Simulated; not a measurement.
# Sb: the change of pressure with volume per atom

All results are calculated. Periodic Kohn-Sham DFT of a crystal at fixed atoms; pressure and stress are positive in compression; the energy is the free energy less that of spherical unpolarised free atoms; site moments are those in the method's own spheres, positive along +z.

Cell of the first row (space group Fm-3m, No. 225):
```
CELL_PARAMETERS angstrom
0.00000 2.25790 2.25790
2.25790 0.00000 2.25790
2.25790 2.25790 0.00000
ATOMIC_POSITIONS crystal
Sb 0.00000 0.00000 0.00000
```

Settings of every row: method frozen-core PAW; functional PBE; relativity scalar; k mesh 12x12x12; filling fermi-dirac; smearing width 0.05 eV; wave cutoff 420 eV; paw set soft_2.

Atom start moment: 0 on all atoms.

Limits: no spin-orbit coupling on heavy atoms.

```
row  volume per atom (Å³)  pressure (GPa)
  1                23.023          15.367
  2                23.513           12.89
  3                24.003          10.677
  4                24.248               ?
  5                24.493           8.706
  6                24.738           7.804
  7                24.983           6.954
  8                25.473           5.391
  9                25.718           4.668
 10                25.963           3.978
```

Question: what pressure should row 4 give?

Worked fit of pressure. Take u = (V_r/V)^(2/3) − 1 with V_r = 24.738 Å³ an atom, which is twice the finite (Eulerian) strain; such expansions in the strain, on which the Birch-Murnaghan equation of state is built, carry the rest volume and the bulk modulus. The shown rows have u = 0.04906, 0.03444, 0.02031, 0.00666, 0, -0.00655, -0.01933, -0.02557, -0.03171. Least squares give pressure = 7.8069 + 132.819 × u + 404.44 × u² + 613.5 × u³ GPa; a parabola predicts inner rows, each left out in turn, worse (root mean square 0.0092 against 0.0049 GPa). The rows lie off it by -0.002, 0.004, 0.001, -0.004, -0.003, 0.000, 0.005, 0.003, -0.004 (root mean square 0.0033 GPa), a smooth pattern that one more power would take up: the form is only approximate. The withheld row has u = 0.01343, so the fit gives 7.8069 + 132.819 × (0.01343) + 404.44 × (0.01343)² + 613.5 × (0.01343)³ = 9.665 GPa.

The calculation gave 9.662 GPa. The fit lies 0.003 GPa (0.026 % of the column's range) above it; its largest miss of a shown row is 0.005 GPa.

Run times: 10 timed runs behind this took 1.4 to 4.1 s of wall time each (median 1.7 s), on one thread of Intel Xeon 6975P-C (Granite Rapids). Launch command: `dft run input.yaml --threads 1 --pin off --max-ram 3072MiB --backend cpu --events-out ev --progress --plain --runs-dir out`. The hosts were shared, and the program was a development build.
